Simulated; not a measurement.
## Orbital-resolved density of states of ZnCl2

```xyz
6
Lattice="-2.6990 2.6990 5.1650 2.6990 -2.6990 5.1650 2.6990 2.6990 -5.1650" Properties=species:S:1:pos:R:3 pbc="T T T"
Zn    0.0000    0.0000    0.0000
Zn    0.0000    2.6990    2.5825
Cl    1.3495    1.3495    1.2913
Cl   -1.3495    1.3495    3.8737
Cl    1.3495    1.3495    6.4563
Cl    1.3495   -1.3495    3.8738
```

Atom numbers follow the list: Zn1, Zn2, Cl3, Cl4, Cl5, Cl6.

The cell is COD entry 1538449, as deposited and not checked against the literature; nothing was relaxed. Its inner coordinates are ideal values, not refined ones.

The calculation used DFT, PBE, all-electron LAPW, scalar-relativistic.

Sampling and basis: a Γ-centred 5×5×6 k mesh, Fermi–Dirac smearing of 0.03 eV, basis error target 0.5 meV/atom, no spin polarisation; this mesh doesn't keep the crystal's whole symmetry, which leaves small spurious terms.

States per eV for one atom of each kind, in 0.4 eV bins named by their centres, from the valence-band top, projected on a minimal set of Löwdin-orthogonalised atomic shells; orbitals are real harmonics on the Cartesian axes, equal curves share a column, and empty bins are left out, as is all above 9.5 eV, near the top of the computed bands.

Zn1 3d:

```
# E all dz2 dxz=dyz dx2-y2 dxy
-5.1 8.79 0.65 2.55 0.49 2.54
-4.7 13.85 4.13 1.86 4.23 1.77
-3.9 0.31 0.06 0.06 0.05 0.07
-3.5 0.20 0.01 0.04 0.05 0.06
-3.1 0.15 0.01 0.02 0.04 0.05
-2.3 0.16 0.01 0.04 0.02 0.05
-1.9 0.23 0.02 0.06 0.03 0.06
-1.5 0.27 0.02 0.06 0.03 0.09
-1.1 0.34 0.03 0.11 0.02 0.07
-0.7 0.26 0.04 0.07 0.02 0.07
-0.3 0.26 0.03 0.07 0.02 0.08
0.1 0.01 0.00 0.00 0.00 0.01
```

Cl3 3p:

```
# E all pz px py
-5.1 0.70 0.32 0.05 0.33
-4.7 0.30 0.05 0.19 0.07
-3.9 0.58 0.22 0.12 0.24
-3.5 0.45 0.14 0.17 0.14
-3.1 0.52 0.12 0.28 0.11
-2.7 0.02 0.00 0.01 0.00
-2.3 1.12 0.38 0.37 0.37
-1.9 1.34 0.39 0.49 0.45
-1.5 1.63 0.41 0.68 0.54
-1.1 2.31 0.70 1.02 0.60
-0.7 2.26 0.88 0.68 0.69
-0.3 2.68 1.04 0.54 1.10
0.1 0.11 0.06 0.02 0.03
4.5 0.02 0.00 0.02 0.00
4.9 0.07 0.01 0.04 0.01
5.3 0.23 0.05 0.13 0.05
5.7 0.13 0.05 0.03 0.05
6.1 0.21 0.08 0.03 0.10
6.9 0.01 0.00 0.00 0.00
7.3 0.02 0.01 0.01 0.01
7.7 0.03 0.01 0.01 0.01
8.1 0.02 0.01 0.01 0.01
8.5 0.02 0.01 0.01 0.01
8.9 0.02 0.01 0.00 0.01
9.3 0.02 0.01 0.00 0.01
```

Zn1 4s:

```
# E all
-5.1 0.15
-4.7 0.03
-3.9 0.44
-3.5 0.26
-3.1 0.25
-2.3 0.01
-1.9 0.03
-1.5 0.02
-1.1 0.01
-0.7 0.01
-0.3 0.01
4.1 0.02
4.5 0.13
4.9 0.32
5.3 1.05
5.7 0.55
6.1 0.84
6.9 0.01
7.3 0.02
7.7 0.03
8.1 0.03
8.5 0.03
8.9 0.02
9.3 0.02
```

The run behind this (6 atoms in its input) needed 1.9 min on 2 threads (processor not recorded). The program was a development build.
